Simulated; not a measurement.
# Notes on Tl2O

```
CELL_PARAMETERS angstrom
1.77508 3.07452 0.00000
-1.77508 3.07452 0.00000
0.00000 -2.04968 12.73586
ATOMIC_POSITIONS crystal
Tl 0.29000 0.29000 0.87000
Tl 0.71000 0.71000 0.13000
Tl 0.12300 0.12300 0.36900
Tl 0.87700 0.87700 0.63100
O 0.41700 0.41700 0.25100
O 0.58300 0.58300 0.74900
```

Method: r2SCAN, no spin polarisation; PAW, plane waves to 500 eV, 8×8×8 Γ-centred mesh, fermi-dirac occupations (width 0.0116 eV), atoms fixed.

(1) What do density and ELF say about some of the short contacts?

(2) Which atom feels the largest force, and which way?

(3) Is there a gap, and of what kind?

(4) Is the cell too large or too small?

(5) Which orbitals make up the band edges?

Origin: a database entry at a rescaled volume. Caveats: no spin-orbit coupling, which can shift this gap by tenths of an eV.

Answers

(1) Tl–O at 2.54 Å: least valence density 0.27 e/Å³ and ELF 0.13 there, a closed-shell (ionic or weak) contact. These are pseudo-fields; inside the PAW spheres they differ from the all-electron ones.

(2) The largest is on Tl1 (and as large on other atoms): 0.29 eV/Å, components (0.00, 0.00, -0.29). It makes 53° with the line to a nearest neighbour, O6 at 2.56 Å.

(3) The gap is 0.77 eV, indirect (the least direct gap found is 0.89 eV). A semilocal functional usually gives too small a gap.

(4) The pressure is -0.4 GPa (compression positive), so with the atoms held at these fractions the cell is close to zero pressure.

(5) Within 0.7 eV of the edges, the states project mainly on O p (51 %), Tl s (32 %) and Tl p (16 %) below the gap and on Tl p (72 %) above it.

The run behind this (6 atoms in its input) took 1.7 min on one thread (processor not recorded). The program was a development build.
